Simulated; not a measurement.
# ZrCu (Pm-3m): convergence with k mesh

Aim: find how far k mesh must go before the results for ZrCu settle, at PBE. This setting moves, with any that are tied to it; all else stays.

Program: an electronic-structure code. These are calculated values, not measurements. Logs are shortened: lines on timing, memory, paths and dates and some standing lists are left out, and cuts for length are marked.

## (1) The structure

It takes space group Pm-3m (No. 221, cubic). The conventional cell has a = 3.253 Å, b = 3.253 Å, c = 3.253 Å, α = 90.00°, β = 90.00°, γ = 90.00°. Around Zr (site symmetry m-3m) lie 8 Cu at 2.82 Å. Around Cu (site symmetry m-3m) lie 8 Zr at 2.82 Å.

The cell comes from a database or a generator and needn't be the stable form of this composition.

## (2) With k mesh 2 × 2 × 2

File input.yaml:

```yaml
crystal:
  lattice:
    - [3.25266425, 0.0, 0.0]
    - [0.0, 3.25266425, 0.0]
    - [0.0, 0.0, 3.25266425]
  atoms:
    - { symbol: Zr, position: [0.5, 0.5, 0.5] }
    - { symbol: Cu, position: [0.0, 0.0, 0.0] }
kpoints:
  mp_grid: { grid: [2, 2, 2] }
scf:
  occupations: { method: fermi_dirac, width: 0.05 }
hamiltonian:
  xc: pbe
  pseudopotentials: { kind: all_electron, lapw: { basis_error: 0.001 } }
output:
  forces: true
  stress: true
  eigenvalues: true
```

Potentials or basis: all-electron LAPW, scalar-relativistic.

The run is started by

```console
> dft run input.yaml --threads 1 --pin off --max-ram 3072MiB --backend cpu --events-out ev --progress --plain --runs-dir out
```

Wall time 3 s (1 thread of Arm Neoverse V1, shared host); peak memory 0.24 GiB.

What came out:

```
Free energy            : -142961.7371 eV
Pressure               : -0.8 GPa
Band gap on the k mesh : none (metal or under the smearing width)
```

## (3) With k mesh 3 × 3 × 3

Edit input.yaml of step 2 so:

```diff
@@ -9,3 +9,3 @@
 kpoints:
-  mp_grid: { grid: [2, 2, 2] }
+  mp_grid: { grid: [3, 3, 3] }
 scf:
```

Potentials or basis: all-electron LAPW, scalar-relativistic.

The run is started by

```console
> dft run input.yaml --threads 1 --pin off --max-ram 3072MiB --backend cpu --events-out ev --progress --plain --runs-dir out
```

Run time: 2.7 s. Hardware: 1 thread of Arm Neoverse V1, shared host; peak memory 0.23 GiB.

What came out:

```yaml
Free_energy: -142961.8475 eV
Pressure: -0.5 GPa
Band_gap_on_the_k_mesh: none (metal or under the smearing width)
```

## (4) With k mesh 4 × 4 × 4

Edit input.yaml of step 3 so:

```diff
@@ -9,3 +9,3 @@
 kpoints:
-  mp_grid: { grid: [3, 3, 3] }
+  mp_grid: { grid: [4, 4, 4] }
 scf:
```

The run is started by

```console
> dft run input.yaml --threads 1 --pin off --max-ram 3072MiB --backend cpu --events-out ev --progress --plain --runs-dir out
```

Run time: 4.3 s. Hardware: 1 thread of Arm Neoverse V1, shared host; peak memory 0.25 GiB.

Results:

| Property | Result |
| --- | --- |
| Free energy | -142961.6837 eV |
| Pressure | 1.2 GPa |
| Band gap on the k mesh | none (metal or under the smearing width) |

## (5) With k mesh 5 × 5 × 5

Edit input.yaml of step 4 so:

```diff
@@ -9,3 +9,3 @@
 kpoints:
-  mp_grid: { grid: [4, 4, 4] }
+  mp_grid: { grid: [5, 5, 5] }
 scf:
```

The run is started by

```console
> dft run input.yaml --threads 1 --pin off --max-ram 3072MiB --backend cpu --events-out ev --progress --plain --runs-dir out
```

It took 4.4 s on 1 thread of Arm Neoverse V1, shared host; peak memory 0.25 GiB.

Results:

```yaml
Free_energy: -142961.6517 eV
Pressure: 2.1 GPa
Band_gap_on_the_k_mesh: none (metal or under the smearing width)
```

## (6) With k mesh 6 × 6 × 6

Edit input.yaml of step 5 so:

```diff
@@ -9,3 +9,3 @@
 kpoints:
-  mp_grid: { grid: [5, 5, 5] }
+  mp_grid: { grid: [6, 6, 6] }
 scf:
```

Potentials or basis: all-electron LAPW, scalar-relativistic.

The run is started by

```console
> dft run input.yaml --threads 1 --pin off --max-ram 3072MiB --backend cpu --events-out ev --progress --plain --runs-dir out
```

Run time: 6.9 s. Hardware: 1 thread of Arm Neoverse V1, shared host; peak memory 0.27 GiB.

Results:

| Property | Result |
| --- | --- |
| Free energy | -142961.6508 eV |
| Pressure | 2.2 GPa |
| Band gap on the k mesh | none (metal or under the smearing width) |

## (7) With k mesh 8 × 8 × 8

Edit input.yaml of step 6 so:

```diff
@@ -9,3 +9,3 @@
 kpoints:
-  mp_grid: { grid: [6, 6, 6] }
+  mp_grid: { grid: [8, 8, 8] }
 scf:
```

The run is started by

```console
> dft run input.yaml --threads 1 --pin off --max-ram 3072MiB --backend cpu --events-out ev --progress --plain --runs-dir out
```

It took 11 s on 1 thread of Arm Neoverse V1, shared host; peak memory 0.31 GiB.

What came out:

- Free energy: -142961.6460 eV
- Pressure: 2.1 GPa
- Band gap on the k mesh: none (metal or under the smearing width)

## (8) With k mesh 10 × 10 × 10

Edit input.yaml of step 7 so:

```diff
@@ -9,3 +9,3 @@
 kpoints:
-  mp_grid: { grid: [8, 8, 8] }
+  mp_grid: { grid: [10, 10, 10] }
 scf:
```

The run is started by

```console
> dft run input.yaml --threads 1 --pin off --max-ram 3072MiB --backend cpu --events-out ev --progress --plain --runs-dir out
```

It took 16 s on 1 thread of Arm Neoverse V1, shared host; peak memory 0.36 GiB.

Results (log left out):

```yaml
Free_energy: -142961.6546 eV
Pressure: 2.1 GPa
Band_gap_on_the_k_mesh: none (metal or under the smearing width)
```

## (9) With k mesh 12 × 12 × 12

Edit input.yaml of step 8 so:

```diff
@@ -9,3 +9,3 @@
 kpoints:
-  mp_grid: { grid: [10, 10, 10] }
+  mp_grid: { grid: [12, 12, 12] }
 scf:
```

Potentials or basis: all-electron LAPW, scalar-relativistic.

The run is started by

```console
> dft run input.yaml --threads 1 --pin off --max-ram 3072MiB --backend cpu --events-out ev --progress --plain --runs-dir out
```

Standard output:

```text
Warning: RAYON_NUM_THREADS=1 ignored (pool sized by the plan → 1); use --threads N
LAPW: plane waves up to 7.714 Å⁻¹, error target 1.0e-3 eV per atom; small_component_spin mean_spin; Cu in spheres of 1.428 Å, 19 of its electrons in bands, Dirac shells []; Zr in spheres of 1.389 Å, 28 of its electrons in bands, Dirac shells [] (how accurate: hamiltonian.pseudopotentials.lapw.basis_error, Limitations)
Engine: dft, aarch64-unknown-linux-gnu
Pseudopotentials: kind: all_electron
Pseudopotential: Zr, LAPW, valence charge 28, lapw/all_electron/scalar/gaussian/Zr, Koelling and Harmon's equation, gaussian nucleus
Pseudopotential: Cu, LAPW, valence charge 19, lapw/all_electron/scalar/gaussian/Cu, Koelling and Harmon's equation, gaussian nucleus
Functional definition: PBE
  parameter kappa = 0.804
  parameter beta = 0.06672455060314922
  exchange = pbe_x(kappa = kappa, mu = beta*pi^2/3)
  correlation = pbe_c(beta = beta)
Crystal: 2 atoms, lattice volume = 34.413 Å³
Basis set: ecut = 226.71609128568875 eV, 251 PW (Γ), exchange–correlation at level 2
Bands: 29, of which v1, the nominal top of the filled ones, is band 24 counted from 1 (23 counted from 0)
Symmetry: 48 space group operations
Space group: Pm-3m (ITA 221), of the structure as read, at distance tolerance 3.3e-5 Å
k-points: 84 of 1728
Non-local potential: Zr, projectors of the file, none
Non-local potential: Cu, projectors of the file, none
Initial density: superposition of atomic densities (chi_scale 0.1, normalization cell, long waves kept (reshape's long-wave potential 0.00 eV rms))
Initial wavefunctions: plane waves of lowest kinetic energy (no species holds an atomic orbital)
Functional: x = pbe(κ = 0.804, μ = 0.2195149727645171), c = pbe(β = 0.06672455060314922)
iter 1 solved again at ethr=7.12e-3 eV; its pass at ethr=1.00e-1 eV (dr2=3.34e0 eV) is discarded
SCF iter   1: F=—  HF=-142964.478799 eV  |F-HF|=—  |Δ(HF+E_count)|=         —  Δρ=7.71e-2  dr2=3.35e0  ethr=7.12e-3  ⟨swp⟩=2.0  Hψ=15149  notcnv=0
preconditioner: auto → Kerker (q_TF=auto, 2.874 Å⁻¹)  [metal: Δε(μ)=0.022 eV  Ē_g=12.848 eV  σ=0.050 eV  W_gap=0.11  n_scr=18 (ndim 8)  ℏωp=29.0 eV  f_vac=0.000  D(μ)=3.71/eV (n_scr^D=56)]
SCF iter   2: F=—  HF=-142982.635677 eV  |F-HF|=—  |Δ(HF+E_count)|=    1.82e1  Δρ=8.30e-2  dr2=4.53e0  ethr=7.12e-3  ⟨swp⟩=3.0  Hψ=7693  notcnv=0
SCF iter   3: F=—  HF=-142967.430250 eV  |F-HF|=—  |Δ(HF+E_count)|=    1.52e1  Δρ=5.62e-2  dr2=2.11e0  ethr=7.12e-3  ⟨swp⟩=2.0  Hψ=6972  notcnv=0
iter 4 solved again at ethr=1.84e-4 eV; its pass at ethr=4.49e-3 eV (dr2=8.63e-2 eV) is discarded
SCF iter   4: F=—  HF=-142961.677397 eV  |F-HF|=—  |Δ(HF+E_count)|=    5.75e0  Δρ=1.14e-2  dr2=8.62e-2  ethr=1.84e-4  ⟨swp⟩=2.0  Hψ=12153  notcnv=0
SCF iter   5: F=—  HF=-142961.742833 eV  |F-HF|=—  |Δ(HF+E_count)|=         —  Δρ=1.00e-2  dr2=7.18e-2  ethr=1.83e-4  ⟨swp⟩=2.0  Hψ=7308  notcnv=0
the basis was enlarged: its passes take 52.5 KiB over the memory plan, 1 of 1 planned eigensolver slots
SCF iter   6: F=—  HF=-142961.653461 eV  |F-HF|=—  |Δ(HF+E_count)|=   8.94e-2  Δρ=2.69e-3  dr2=4.37e-3  ethr=1.53e-4  ⟨swp⟩=2.0  Hψ=6660  notcnv=0
SCF iter   7: F=—  HF=-142961.655006 eV  |F-HF|=—  |Δ(HF+E_count)|=   1.54e-3  Δρ=2.09e-3  dr2=2.90e-3  ethr=9.29e-6  ⟨swp⟩=2.0  Hψ=7220  notcnv=0
SCF iter   8: F=—  HF=-142961.652349 eV  |F-HF|=—  |Δ(HF+E_count)|=   2.66e-3  Δρ=1.06e-3  dr2=7.65e-4  ethr=6.17e-6  ⟨swp⟩=2.0  Hψ=7219  notcnv=0
SCF iter   9: F=—  HF=-142961.651689 eV  |F-HF|=—  |Δ(HF+E_count)|=   6.61e-4  Δρ=1.81e-4  dr2=2.16e-5  ethr=1.63e-6  ⟨swp⟩=2.0  Hψ=7219  notcnv=0
SCF iter  10: F=—  HF=-142961.651673 eV  |F-HF|=—  |Δ(HF+E_count)|=   1.57e-5  Δρ=3.94e-5  dr2=7.24e-7  ethr=4.60e-8  ⟨swp⟩=2.0  Hψ=7218  notcnv=0
SCF iter  11: F=—  HF=-142961.651673 eV  |F-HF|=—  |Δ(HF+E_count)|=   3.98e-8  Δρ=1.84e-5  dr2=1.61e-7  ethr=1.54e-9  ⟨swp⟩=2.0  Hψ=7218  notcnv=0
SCF iter  12: F=-142961.651673 eV  HF=-142961.651673 eV  |F-HF|=2.21e-8  |Δ(HF+E_count)|=   6.66e-9  Δρ=4.41e-6  dr2=9.05e-9  ethr=3.43e-10  ⟨swp⟩=2.0  Hψ=7218  notcnv=0
SCF 1 converged in 12 iterations: F = -142961.651673 eV  dr2 = 9.05e-9
SCF converged after 12 iterations
Free energy (F): -142961.651673 eV
Harris-Foulkes:  -142961.651673 eV  (|F-HF|=2.21e-8)
Internal energy: -142961.625948 eV  (E = F + TS)
E sigma→0 (E₀):  -142961.638811 eV
Entropy (-TS):   -0.025725 eV (-12.862 meV/atom)
Fermi energy:    16.428489 eV
--- Per-component energies (eV) ---
  E_band       = -3735.603985
  E_kinetic    = 146959.407708
  E_xc         = -4951.196775
  E_electrostatic = -284969.836881  (all electrons and nuclei)
  E_smearing   = -0.025725  (= −TS)
  E_closure    = 0.000000  (closes the sum)
  E_atoms      = -142950.343997  (free atoms, spherical and without spin; not in F)
  Σ components = -142961.651673   (vs F -142961.651673, Δ=0.00e0)
  Basis errors (estimates in eV, not in F): energy 2.3e-4 per atom: plane waves 2.0e-4 (1.0e-4 summed), levels above the bands 4.9e-63, relativity 3.0e-8, radial functions 3.0e-5, core shells 8.2e-7; eigenvalues (radial functions only) 1.3e-6; not estimated: angular momenta, meshes, grids; target (lapw.basis_error) 1.0e-3; muffin-tin radii Cu 1.428 Å, Zr 1.389 Å
--- Forces (eV/Å), atoms counted from 1 ---
  atom   1  Zr     0.00000000     0.00000000     0.00000000
  atom   2  Cu    -0.00000000    -0.00000000    -0.00000000
  max |Σ_I F_I| component: 2.79e-31 eV/Å
--- Stress (GPa, compression-positive) ---
        2.072515      -0.000000       0.000000
       -0.000000       2.072515       0.000000
        0.000000       0.000000       2.072515
  P = ⅓ Tr σ = 2.0725 GPa (20.725 kbar)
--- Band table (eV; the first three rows and the last of 84) ---
  k-point 0: bands = ["-295.2283", "-295.2283", "-295.2283", "-152.3864", "-152.3864", "-152.3864", "-152.3813", "-152.3813", "-96.5039", "-53.8638", "-53.8638", "-53.8638", "-32.3782", "-10.1996", "-10.1996", "-10.1996", "9.1982", "12.3072", "12.3072", "13.4215", "13.4215", "13.4215", "16.3470", "16.3470", "20.4202", "20.4202", "20.4202", "23.3265", "23.3265"]
  k-point 1: bands = ["-295.2283", "-295.2283", "-295.2283", "-152.3864", "-152.3864", "-152.3864", "-152.3813", "-152.3813", "-96.5038", "-53.8640", "-53.8638", "-53.8638", "-32.3754", "-10.2332", "-10.1969", "-10.1969", "9.3276", "12.3457", "12.3597", "13.4171", "13.4171", "13.4304", "16.3191", "16.3759", "20.0306", "20.0306", "20.4117", "22.8862", "23.8167"]
  k-point 2: bands = ["-295.2283", "-295.2283", "-295.2283", "-152.3864", "-152.3864", "-152.3864", "-152.3813", "-152.3813", "-96.5038", "-53.8645", "-53.8638", "-53.8638", "-32.3679", "-10.3242", "-10.1895", "-10.1895", "9.7032", "12.4552", "12.4988", "13.4058", "13.4058", "13.4549", "16.2381", "16.4015", "19.2800", "19.2800", "20.3883", "22.0118", "24.8713"]
  k-point 83: bands = ["-295.2283", "-295.2283", "-295.2283", "-152.3864", "-152.3864", "-152.3864", "-152.3813", "-152.3813", "-96.5036", "-53.8659", "-53.8659", "-53.8659", "-32.2591", "-10.5518", "-10.5518", "-10.5518", "13.1064", "13.1064", "13.1064", "13.8595", "13.8595", "14.0162", "14.0162", "14.0162", "19.0344", "21.7875", "21.7875", "23.5512", "23.5512"]
```

Run time: 23 s. Hardware: 1 thread of Arm Neoverse V1, shared host; peak memory 0.42 GiB.

What came out:

```yaml
Free_energy: -142961.6517 eV
Pressure: 2.1 GPa
Band_gap_on_the_k_mesh: none (metal or under the smearing width)
```

## (10) The series at a glance

```tsv
k mesh	energy less the tightest run, at zero smearing (meV/atom)	pressure (GPa)	SCF cycles	CPU time (s)	peak memory (GiB)
2 × 2 × 2	-34.35	-0.78	13	3	0.24
3 × 3 × 3	-103.22	-0.47	12	2.7	0.23
4 × 4 × 4	-18.65	1.22	12	4.3	0.25
5 × 5 × 5	2.87	2.12	12	4.4	0.25
6 × 6 × 6	1.01	2.18	12	6.9	0.27
8 × 8 × 8	3.22	2.13	12	11	0.31
10 × 10 × 10	-2.29	2.05	12	16	0.36
12 × 12 × 12	0.00	2.07	12	23	0.42
```

Against the tightest run, the pressure stays within 0.1 GPa from 8 × 8 × 8 on. Not settled before the last step: the energy (to 1 meV/atom). Meshes of other sizes hit other points, so gaps and Fermi surfaces needn't settle smoothly. The tightest run that finished is the yardstick and may itself not be fully converged.
